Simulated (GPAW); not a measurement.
Runs of GPAW 26.7.0 on In3Sb. The structure is cubic, space group Pm-3m (No. 221). Conventional cell: a = 4.837 Å, b = 4.837 Å, c = 4.837 Å, α = 90.00°, β = 90.00°, γ = 90.00°. Sb (site symmetry m-3m) is surrounded by 12 In at 3.42 Å. In (site symmetry 4/mmm) is surrounded by 4 Sb at 3.42 Å and 8 In at 3.42 Å. The cell comes from a database or a generator and needn't be the stable form of this composition.

```tsv
task	level	potentials or basis	cell	band path	band points	optimizer	fmax	max steps	gap on the mesh (eV)	pressure (GPa)	relaxed volume (Å³/atom)
band structure	PBEsol	PAW data sets generated in the run's folder for this functional, pw	as given	GXMGRX,MR	60	-	-	-	-	-2.9	-
relaxation of cell and atoms	PBEsol+D3	PAW data sets generated in the run's folder for this functional, pw	relaxed	-	-	BFGS	0.02 eV/Å	60	none	-0.1	(a)
relaxation of cell and atoms	PBEsol+D3(BJ)+ATM	PAW data sets generated in the run's folder for this functional, pw	relaxed	-	-	BFGS	0.02 eV/Å	60	none	0.0	25.05
band structure	LDA	the program's PAW data sets (release 1.2.1) made for this functional, pw	as given	GXMGRX,MR	60	-	-	-	-	-4.2	-
single point	PBEsol	PAW data sets generated in the run's folder for this functional, pw	as given	-	-	-	-	-	none	-2.9	-
```

Alike in all rows: no spin polarisation; k mesh 6 × 6 × 6; cutoff (eV) 600; smearing fermi-dirac 0.05 eV.

Q: Fill in the values left out.

A: (a) 25.66.

Caveats: the real-space grid changes only in steps as the cell moves (some runs); pairwise dispersion overbinds metals, which lowers pressure and volume (some runs).

A k mesh can miss the band edges, and the runs leave out spin-orbit coupling on In, Sb.

A gap of «none» marks a metal or a gap under the smearing width.

Not every run made on this cell is shown here.

Cost: 5 timed runs behind this (inputs of 4 atoms) took 23 s to 3.8 min of wall time each (median 3.3 min), on one thread of AMD EPYC 9R45 (Zen 5) or Arm Neoverse V2. For example: PBEsol single point, 23 s; PBEsol+D3 cell relaxation, 3.1 min; PBEsol band structure, 3.3 min; LDA band structure, 3.4 min. Each time covers all that its run computed. The hosts were shared with other jobs.
